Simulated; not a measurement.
# SnSb: elastic constants from stress and strain

```xyz
2
Lattice="0.0000 3.0650 3.0650 3.0650 0.0000 3.0650 3.0650 3.0650 0.0000" Properties=species:S:1:pos:R:3 pbc="T T T"
Sn    0.0000    0.0000    0.0000
Sb    3.0650    3.0650    3.0650
```

Atom numbers follow the list: Sn1, Sb2.

The cell is COD entry 9008724, as deposited and not checked against the literature; nothing was relaxed.

Spin–orbit coupling is left out, though it moves levels of the heavy atoms by tenths of an eV or more.

The calculation used DFT, PBE, all-electron LAPW, scalar-relativistic.

Numerical set-up: a Γ-centred 10×10×10 k mesh, Fermi–Dirac smearing of 0.05 eV, basis error target 1 meV/atom, no spin polarisation.

The unstrained cell is at 1.68 GPa. Large strains and very small stresses are left out. Each strain is applied once, with fractional coordinates held (clamped ions), and σ below is the change of stress, positive in tension. One finite strain gives stress–strain coefficients at this pressure with an error of the order of the strain times third-order constants, a few per cent for each per cent of strain. In a metal the k mesh adds noise of tens of per cent to soft shears.

(1) Estimate the stiffness probed by this change, and the stress that it gives: z strained by -3 % at fixed volume.

(2) Scaling the volume by 0.9750 and 1.0250 gives 3.26 GPa and 0.31 GPa. Combine this with the best C11 − C12 to estimate C11 and C12.

Results:

(1) σzz − σxx = -5.71 GPa and εzz − εxx = -0.0453, so C11 − C12 = (σzz − σxx)/(εzz − εxx) = 126 GPa.

(2) B = −ΔP/Δln V = 59.1 GPa = (C11 + 2 C12)/3; with C11 − C12 = 126.0 GPa, C11 = B + (2/3)(C11 − C12) = 143 GPa and C12 = B − (C11 − C12)/3 = 17 GPa.

Cost: 4 timed runs behind this (inputs of 2 atoms) needed 10 to 27 s of wall time each, on one thread (processor not recorded). The program was a development build.
